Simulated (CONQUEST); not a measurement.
Crystal: SnTe.

```xyz
4
Lattice="4.4560 0.0000 0.0000 0.0000 4.4560 0.0000 0.0000 0.0000 6.3017" Properties=species:S:1:pos:R:3 pbc="T T T"
Te    0.0000    0.0000    3.1509
Te    2.2280    2.2280    0.0000
Sn    0.0000    0.0000    0.0000
Sn    2.2280    2.2280    3.1509
```

```yaml
Program: CONQUEST 1.3
Task: single point
Functional: PBE
Potentials_or_basis: PseudoDojo NC PBE, SZP, grid cutoff 120 Ha
k_mesh: 6 × 6 × 4
Occupations: fermi-dirac, width 0.05 eV
Spin: no spin polarisation
```

On this cell: pressure 3.5 GPa; largest force zero by symmetry; band gap on the k mesh 0.08 eV.

The same run follows on a disturbed copy (atoms moved at random, drawn with an rms of 0.05 Å):

```xyz
4
Lattice="4.4560 0.0000 0.0000 0.0000 4.4560 0.0000 0.0000 0.0000 6.3017" Properties=species:S:1:pos:R:3 pbc="T T T"
Te    0.0364    0.0363    3.1652
Te    2.2644    2.2642    0.0143
Sn    2.1984    2.2579    3.1312
Sn    4.4263    0.0299    6.2820
```

Question: What changes?

Answer: The energy moves by +1.2 meV/atom; pressure 3.6 GPa; largest force 0.096 eV/Å; band gap on the k mesh 0.11 eV.

Forces on the atoms (eV/Å):
```
Te  -0.069  0.000 -0.042
Te  -0.069  0.000 -0.042
Sn   0.078  0.005  0.055
Sn   0.078  0.005  0.055
```

The forces don't sum to zero, so they hold noise of the program's grid.

Caveats: the atomic basis is small; spin-orbit coupling is left out, which moves the levels of the heavy elements; the basis of atomic orbitals isn't converged, which shifts pressures, moduli and gaps; the box holds several primitive cells, so bands are folded and the points are those of the box's own zone (some runs); the run breaks the cell's symmetry a little (some runs).

A k mesh can miss the band edges.

Cost: of two timed runs behind this (PBE single point), the shorter took 51 s of wall time and the longer 52 s, on one thread of Intel Xeon Platinum 8259CL (Skylake/Cascade Lake). Launch command: `Conquest`. The hosts were shared, so the times are rough.
